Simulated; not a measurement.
A surface is cut from this relaxed crystal of Al3Ru2:

```xyz
5
Lattice="-1.5508 1.5508 7.1798 1.5508 -1.5508 7.1798 1.5508 1.5508 -7.1798" Properties=species:S:1:pos:R:3 pbc="T T T"
Al    0.0000    0.0000    0.0000
Al    0.0000    0.0000   11.5753
Al    0.0000    0.0000    2.7842
Ru    0.0000    0.0000    8.7017
Ru    0.0000    0.0000    5.6579
```

Miller indices refer to the conventional cell of I4/mmm (No. 139), a = 3.102 Å, b = 3.102 Å, c = 14.360 Å, α = 90.00°, β = 90.00°, γ = 90.00°.

The (001) slab of 6 planes, 7.2 Å thick with 15 Å of vacuum as cut; outer planes Al (top) and Al (bottom).

Level of theory: DFT PBE, scalar-relativistic, plane waves, PAW. Cutoff 420 eV; k points 11×11×1 on the computed 6-atom cell (Γ-centred); Gaussian smearing, width 0.10 eV; no spin polarisation. The cell repeats along c with a dipole correction in the vacuum.

The slab isn't stoichiometric (Al2Ru), so its surface energy depends on the chemical potentials; it is given with the excess atoms taken from the element's standard state, a limit at which the compound may itself be unstable, so the figure can be too low.

With the atoms at the bulk's places:

```json
{
  "Surface energy with the excess atoms taken from the elements": "1.32 J/m²",
  "Work function": "3.43 eV"
}
```

Q: What changes when all atoms relax within this surface cell and its symmetry?

A: The energy falls by 0.130 J/m² a face, and the largest move is 0.11 Å.

```
Surface energy with the excess atoms taken from the elements : 1.19 J/m²
Work function                                                : 2.95 eV
```

```tsv
plane (bottom to top)	atoms	spacing to next, bulk (Å)	relaxed (Å)	change (%)
1	Al	1.522	1.335	-12.3
2	Ru	1.262	1.358	+7.6
3	Al	1.611	1.582	-1.8
4	Al	1.262	1.358	+7.6
5	Ru	1.522	1.335	-12.3
6	Al
```

Time and hardware: 6 of the runs behind this took 1.9 to 54 s of wall time each (median 20 s), on 1 to 4 threads of various AMD EPYC, Arm Neoverse and Intel Xeon processors (where recorded). Of these: PBE single point (2 runs, 5 to 6 atoms), 14 to 27 s each on one thread; PBE relaxation (6 atoms), 53 s on one thread; PBE cell relaxation (5 atoms), 54 s on 2 threads. The times give a sense of scale, and aren't a controlled comparison. Some hosts were shared, so the times are rough. The program was a development build.
